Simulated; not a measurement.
## Compressing Rb$_{2}$O

Level of theory: DFT PBE, scalar-relativistic, plane waves, PAW. Settings: 420 eV cutoff, 8×8×8 k-mesh, Gaussian smearing of 0.02 eV, no spin polarisation.

The relaxed crystal:

```
Rb O
1.0
     0.00000    3.43433    3.43433
     3.43433    0.00000    3.43433
     3.43433    3.43433    0.00000
Rb O
2 1
Cartesian
  1.7172 1.7172 1.7172
  5.1515 5.1515 5.1515
  0.0000 0.0000 0.0000
```

Cell and atoms are relaxed at each pressure within the symmetry of the start, at zero temperature, so transitions that lower the symmetry aren't seen. The k-mesh given is that at zero pressure and may differ at others. a, b and c are the lengths of the cell vectors above. Gaps are Kohn–Sham gaps over the whole zone.

```
P (GPa) V (Å³/atom) V/V0  a (Å) b (Å) c (Å)
     -1        28.27  1.047  4.932  4.932  4.932
      0        27.00  1.000  4.857  4.857  4.857
      1        25.94  0.961  4.792  4.792  4.792
      4        23.72  0.878  4.652  4.652  4.652
     12        20.46  0.758  4.428  4.428  4.428
     25        17.79  0.659  4.226  4.226  4.226
     50        15.16  0.562  4.007  4.007  4.007
     90        13.02  0.482  3.808  3.808  3.808
```

**Question.** What bulk modulus and pressure derivative fit these points?

**Answer.** A third-order Birch–Murnaghan fit gives B0 = 23 GPa and B0' = 4.5.

**Question.** What does pressure do to the gap?

**Answer.** The gaps are 1.19 eV at -1 GPa, 1.32 eV at 0 GPa, 1.45 eV at 1 GPa, 1.75 eV at 4 GPa, 2.31 eV at 12 GPa, 2.82 eV at 25 GPa, 2.87 eV at 50 GPa, 2.83 eV at 90 GPa.

Cost: 15 of the runs behind this (inputs of 3 atoms) took 3.4 to 16 s of wall time each (median 6.4 s), on 1 to 4 threads of Arm Neoverse V1 (where recorded). Among them: PBE cell relaxation, 4.8 s on 4 threads. Some hosts were shared, and the program was a development build.
